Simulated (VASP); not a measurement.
# Can a plain input be trusted? Density of states, 6 materials

Plain means here: the program's defaults in the DOS step but for cutoff and precision. The error is the difference from a run with the tightest settings of the same material.

| Material | Functional | Tolerance | Density of states by 0.5 eV bins: error | Worst error over its tolerance |
|---|---|---|---|---|
| SiC (F-43m) | r2SCAN | density of states by 0.5 eV bins within 8 % | 63 % | 7.9 |
| BN (P6_3/mmc) | RPBE | density of states by 0.5 eV bins within 4 % | 112 % | 28 |
| BaTiO₃ (Pm-3m) | revPBE | density of states by 0.5 eV bins within 8 % | 22 % | 2.7 |
| CuI (F-43m) | PBEsol | density of states by 0.5 eV bins within 8 % | 9.3 % | 1.2 |
| WS₂ (R3m) | AM05 | density of states by 0.5 eV bins within 20 % | 31 % | 1.5 |
| TiO₂ (P4_2/mnm) | PBEsol | density of states by 0.5 eV bins within 20 % | 54 % | 2.7 |

6 of the 6 plain inputs miss the tolerance; the largest miss is BN (P6_3/mmc), at 28 times it.

## A tuned input: BN (P6_3/mmc), density of states

RPBE; PAW potentials N, B (PBE set).

INCAR.step1:
```
SYSTEM = BN
GGA = RP
ISMEAR = 0
SIGMA = 0.03
LWAVE = .False.
LCHARG = .True.
NBANDS = 28
PREC = Normal
LASPH = .True.
LREAL = .False.
ALGO = Normal
EDIFF = 0.001
NELM = 120
GGA_COMPAT = .False.
ENCUT = 400
EFERMI = MIDGAP
KPAR = 2
```

INCAR.step2, as INCAR.step1 but for:
```
- ISMEAR = 0
- SIGMA = 0.03
- LCHARG = .True.
+ ISMEAR = -5
+ LCHARG = .False.
+ NEDOS = 1001
+ LORBIT = 11
+ EMIN = -12.3692
+ EMAX = 12.6308
+ ICHARG = 11
```

KPOINTS.step1:
```
k-points
0
Gamma
  10 10 4
```

KPOINTS.step2:
```
Automatic mesh
0
Gamma
  25 25 8
  0 0 0
```

POSCAR:
```
BN
1.0
    2.4982400000      0.0000000000      0.0000000000
   -1.2491200000      2.1635393048      0.0000000000
    0.0000000000      0.0000000000      6.6357000000
N B
2 2
Direct
    0.6666666667      0.3333333333      0.2500000000
    0.3333333333      0.6666666667      0.7500000000
    0.6666666667      0.3333333333      0.7500000000
    0.3333333333      0.6666666667      0.2500000000
```

Commands (each step's output is kept before the next begins):
```
cat potpaw_PBE.64/N/POTCAR potpaw_PBE.64/B/POTCAR > POTCAR
cp INCAR.step1 INCAR
cp KPOINTS.step1 KPOINTS
mpirun -np 2 vasp_std > vasp.out
cp INCAR.step2 INCAR
cp KPOINTS.step2 KPOINTS
mpirun -np 2 vasp_std > vasp.out
```

Wall times: RPBE relaxation (4 atoms), 8 min on 2 MPI ranks; PBEsol relaxation (2 runs, 2 to 6 atoms), 7.3 to 18 min each on 1 to 4 MPI ranks; revPBE relaxation (5 atoms), 22 min on 2 MPI ranks; r2SCAN relaxation (2 atoms), 35 min on 2 MPI ranks; AM05 relaxation (3 atoms), 47 min on 4 MPI ranks. They ran on various AMD EPYC and Intel Xeon processors. This isn't a like-for-like benchmark. The hosts were shared, so the times are rough.
